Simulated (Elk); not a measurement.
**YAu with the speed of light scaled**

```
CELL_PARAMETERS angstrom
3.55900 0.00000 0.00000
0.00000 3.55900 0.00000
0.00000 0.00000 3.55900
ATOMIC_POSITIONS crystal
Y 0.50000 0.50000 0.50000
Au 0.00000 0.00000 0.00000
```

The cell is entry 1510318 of the Crystallography Open Database, unrelaxed.

Level of theory: DFT with LDA, with spin–orbit coupling, in Elk 11.2.3 (with local patches); a Γ-centred 9×9×9 k mesh, Fermi–Dirac smearing of 0.054 eV, R·Kmax = 7.5, lmax = 8, sphere radii Y 2.66, Au 2.86 bohr, no spin polarisation. all-electron APW+lo with Dirac cores.

Elk adds spin–orbit coupling in a second variation, which leaves splittings of heavy p states low (gaps of thallium halides came out 0.2 eV above those of Dirac's equation). Elk's basis wasn't converged run by run.

The speed of light is multiplied by the factor in the first column at a fixed cell: 100 is the non-relativistic limit, and factors under 1 make relativity stronger than in nature. Core levels are depths below the Fermi level (valence top where gapped).

| c/c0 | Au 5s (eV) | Au 4p splitting (eV) | sphere electrons − Z, Au |
| --- | --- | --- | --- |
| 0.8 | 127.6 | 182.81 | -0.355 |
| 0.85 | ? | ? | -0.381 |
| 1 | 106.4 | ? | -0.440 |
| 1.5 | 91.4 | 37.06 | -0.504 |
| 100 | 82.1 | 0.01 | -0.545 |

Problem. Fill in "Au 4p splitting (eV)" for the row "1".

Solution. 97.31.

Problem. Fill in "Au 5s (eV)" for the row "0.85".

Solution. 120.0.

Problem. What belongs in the row "0.85", column "Au 4p splitting (eV)"?

Solution. 152.15.

Problem. How does the Au 4p splitting scale with c?

Solution. From c/c0 = 0.8 to 1.5 it falls from 182.81 to 37.06 eV, a power of c^-2.54. First-order theory gives c^−2; the excess comes from higher orders in (Z/c)², which pull the p1/2 state in.

Run times: 5 timed runs behind this (inputs of 2 atoms) took 77 to 87 s of wall time each (median 82 s), on one thread of Arm Neoverse V1. Launch command: `OMP_NUM_THREADS=1 elk`. The hosts were shared with other jobs, which can slow a run.
